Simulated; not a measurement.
## ZnSeO₃ — 17O NMR of the central transition

Cell: a Materials Project structure (computed, not necessarily an observed phase).

```cif
data_ZnSeO3
_symmetry_space_group_name_H-M 'Pnma'
_symmetry_Int_Tables_number 62
_cell_length_a 6.0040
_cell_length_b 7.8105
_cell_length_c 5.1358
_cell_angle_alpha 90.000
_cell_angle_beta 90.000
_cell_angle_gamma 90.000
loop_
_atom_site_label
_atom_site_type_symbol
_atom_site_symmetry_multiplicity
_atom_site_Wyckoff_symbol
_atom_site_fract_x
_atom_site_fract_y
_atom_site_fract_z
Zn Zn 4 b 0.0000 0.5000 0.5000
Se Se 4 c 0.9716 0.7500 0.0153
O9 O 8 d 0.1889 0.4219 0.8664
O17 O 4 c 0.0783 0.2500 0.3199
```

One atom of each set is listed.

All values are calculated (DFT, r2SCAN, plane waves and PAW, scalar-relativistic, 500 eV cutoff, Γ-centred 4×3×4 k-points, Fermi–Dirac smearing 0.02 eV), not measured.

17O has I = 5/2 and Q = -25.58 mb (Pyykkö 2018); at 14.1 T its Larmor frequency is ν₀ = 81.4 MHz. Only the quadrupole interaction is simulated: positions count from each site's isotropic chemical shift, and J coupling is left out, as are shift anisotropy and dipolar coupling, which fast spinning averages.

Task: What does the 17O spectrum (fast magic-angle spinning) show for each site?

Result: 

```csv
site,first shell,C_Q (MHz),η,P_Q (MHz),δ_QIS (ppm),breadth (kHz)
O9,"1 Se at 1.76 Å, 2 Zn at 2.08–2.28 Å",-8.27,0.65,8.84,-70.8,13.3
O17,"1 Se at 1.75 Å, 2 Zn at 2.21 Å",-8.67,0.63,9.23,-77.2,14.5
```

δ_QIS = −(ν_Q²/30ν₀²)[I(I+1) − 3/4](1 + η²/3) × 10⁶ ppm with ν_Q = 3|C_Q|/[2I(2I−1)]; it falls as 1/B₀² in ppm, and the breadth as 1/B₀ in kHz.

The broadest static pattern spans 45 kHz. The table holds for spinning faster than that; slower spinning leaves sidebands.

At O9 and O17 V_zz points along its shortest bond, to Se (within 6°) in each case.

At this cell the r2SCAN pressure is -7 GPa, so with r2SCAN the cell would shrink if it were relaxed. The entry's cell may itself be off. The largest force is 0.9 eV/Å, so the atoms aren't at the calculated equilibrium and relaxing them would move these values.

Hardware: 1 thread of Arm Neoverse V1 (aarch64; 8 cores open to the job, memory cap 2.5 GiB, no GPU), a shared host with a load of 0.7 a core. Wall time 1.9 min, CPU time 1.9 min, peak memory 1.2 GiB.
